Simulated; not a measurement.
## CdI2 under changes of volume

One of the cells (35.663 Å³/atom); the others are scaled copies at fixed shape and fractional positions:

```xyz
3
Lattice="4.2440 0.0000 0.0000 -2.1220 3.6754 0.0000 0.0000 0.0000 6.8590" Properties=species:S:1:pos:R:3 pbc="T T T"
I     2.1220    1.2251    5.1497
I     0.0000    2.4503    1.7093
Cd    0.0000    0.0000    0.0000
```

| Quantity | Value |
| --- | --- |
| Program | unnamed code |
| Functional | r2SCAN |
| Potentials or basis | built-in PAW |
| Cutoff | 500 eV (not typed: the program's choice for these potentials) |
| k mesh | 7 × 7 × 4 |
| Occupations | fermi-dirac, width 0.05 eV |
| Spin | no spin polarisation |

```csv
volume (Å³/atom),energy over the lowest point (meV/atom),pressure (GPa),gap on the mesh (eV),largest force (eV/Å)
33.523,35.95,3.9,2.92,0.447
34.237,20.91,2.9,2.91,0.304
34.950,10.25,1.9,2.89,0.172
35.663,3.48,1.1,2.87,0.051
36.377,?,?,?,?
37.090,0.00,-0.3,2.82,0.162
37.803,2.58,-0.9,2.79,0.256
```

Task: What does the run at 36.377 Å³/atom give?

Result: Energy over the lowest point 0.19 meV/atom; pressure 0.4 GPa; gap on the mesh 2.84 eV; largest force 0.060 eV/Å.

Worked out: A Birch-Murnaghan fit of order 3 (a polynomial in V^(-2/3)) to the other rows has its minimum at 36.78 Å³/atom with B0 = V·E''(V) = 34 GPa and B' = 4.8 at fixed shape and positions, which overstates the stiffness. It gives 0.19 meV/atom at 36.377 Å³/atom, against the run's 0.19, and -dE/dV = 0.4 GPa, against 0.4. A parabola through the other rows of the gap, of slope -1.29 eV per unit of ln V there, gives 2.85 eV, against the run's 2.84.

Energies are extrapolated to zero smearing.

Caveats: odd divisions of the mesh miss points on the zone boundary, where band edges often lie, so the gap on the mesh can be too wide; spin-orbit coupling is left out, which moves the levels of the heavy elements; the PAW data sets come from PBE, with cores solved anew for the run's functional, which leaves a small shift of forces and pressure.

A mesh can miss the band edges.

Timing: 7 timed runs behind this (r2SCAN single point; inputs of 3 atoms) took 6.6 to 10 s of wall time each (median 7.5 s), on 2 threads of Intel Xeon at 2.7 GHz. Launch command: `dft run input.yaml --threads 2 --pin off --max-ram 5632MiB --backend cpu --events-out ev --progress --plain --runs-dir out`. The hosts were shared, and the program was a development build.
